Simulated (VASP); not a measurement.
## Sn2Pt under changes of volume

One of the cells (22.544 Å³/atom); the others are scaled copies at fixed shape and fractional positions:

```
Pt Sn
1.0
     0.00000    3.23378    3.23378
     3.23378    0.00000    3.23378
     3.23378    3.23378    0.00000
Pt Sn
1 2
Cartesian
  0.0000 0.0000 0.0000
  4.8507 4.8507 4.8507
  1.6169 1.6169 1.6169
```

```yaml
Program: VASP 6.6.1
Functional: PBEsol
Potentials_or_basis: VASP PAW PBE potentials, release 64 (Pt, Sn_d)
Cutoff: 520 eV
k_mesh: 7 × 7 × 7
Occupations: fermi-dirac, width 0.05 eV
Spin: no spin polarisation
```

| volume (Å³/atom) | energy over the lowest point (meV/atom) | pressure (GPa) |
| --- | --- | --- |
| 20.776 | 49.04 | 10.1 |
| 21.218 | ? | ? |
| 21.660 | 9.57 | 4.1 |
| 22.544 | 0.00 | -0.6 |
| 22.986 | 4.45 | -2.6 |
| 23.428 | 14.09 | -4.4 |

What does the run at 21.218 Å³/atom give?

Energy over the lowest point 25.13 meV/atom; pressure 7.0 GPa.

Worked out: A Birch-Murnaghan fit of order 3 (a polynomial in V^(-2/3)) to the other rows has its minimum at 22.43 Å³/atom with B0 = V·E''(V) = 112 GPa and B' = 5.0. It gives 25.11 meV/atom at 21.218 Å³/atom, against the run's 25.13, and -dE/dV = 7.1 GPa, against 7.0.

Energies are extrapolated to zero smearing.

Caveats: the PAW data sets were made with another functional, which shifts forces and pressure a little.

Cost: 6 timed runs behind this (PBEsol equation of state; inputs of 3 atoms) took 31 to 36 s of wall time each (median 34 s), on one MPI rank of Intel Xeon Platinum 8488C (Sapphire Rapids). Launch command: `mpirun -np 1 vasp_std > vasp.out`. The hosts were shared with other jobs.
